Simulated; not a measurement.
An input (plane waves, PAW) for EuMn₂As₂ that has something wrong with it:

```yaml
crystal:
  lattice:
    - [4.177817802422, 0.0, 0.0]
    - [-2.088908901211, 3.618096349281, 0.0]
    - [0.0, 0.0, 7.0006636419]
  atoms:
    - { symbol: Eu, position: [0.0, 0.0, 0.0036196295], spin: 7.0 }
    - { symbol: Mn, position: [0.3333333333333, 0.6666666666667, 0.6139548959], spin: 3.5 }
    - { symbol: Mn, position: [0.6666666666667, 0.3333333333333, 0.3829131046], spin: -3.5 }
    - { symbol: As, position: [0.3333333333333, 0.6666666666667, 0.2668019528] }
    - { symbol: As, position: [0.6666666666667, 0.3333333333333, 0.7327104172] }
basis:
  ecutwfc: 420
  ecutrho_ratio: 4
kpoints:
  mp_grid: { grid: [8, 8, 4] }
hamiltonian:
  xc: pbe
scf:
  occupations: { method: gaussian, width: 0.05 }
  max_iter: 50
output:
  forces: true
  stress: true
magnetization:
  spin_polarized: true
ecutwfc: 0.3
```

Launched as:
```sh
dft run input.yaml --threads 4 --pin off --max-ram 7168MiB --backend cpu --events-out ev --progress --plain --runs-dir out
```

Problem. What is wrong with it?

Solution. A key at the top level, as another program takes it; here it belongs under basis. Against the sound input: ecutwfc: 0.3 (the cap on iterations is only a precaution).

What the program printed:

```
Error: YAML parse error: error: line 27 column 1: unknown field `ecutwfc`, expected one of crystal, accuracy, basis, kpoints, hamiltonian, magnetization, projection, total_charge, correlation, batch, efield, external_charges, scf, relax, neb, saddle, md, ramp, phonons, dielectric, real_time, elastic, magnetic_configurations, gw, evaluate, workflow, output, checkpoint, execution
  --> <input>:27:1
   |
```

The input was refused before any iteration. Run time: 0.04 s on 4 threads of AMD EPYC 7R43 64-Core Processor (Zen 3), with other jobs on the host, peak memory 0.027 GiB. The run before the change (PBE, 420 eV, 8×8×4 mesh) gave:

| run | P (GPa) | gap on the mesh (eV) | cell moment (μB) | largest force component (eV/Å) |
| --- | --- | --- | --- | --- |
| sound | 0.0 | metal | 6.94 | 0.009 |

The two runs also differ in their start: the sound one had the moments 7.36, 3.81, -3.78, 0.00, 0.00 μB typed, and went on from the state of an earlier run.

The chain of runs began from a cell as deposited in COD, expanded in volume.

Of that run: Without a U the 4f levels of Eu lie too near the Fermi level, so their share of the states there, and what hangs on it, is overstated. The run wasn't fully tested for a lower electronic state.
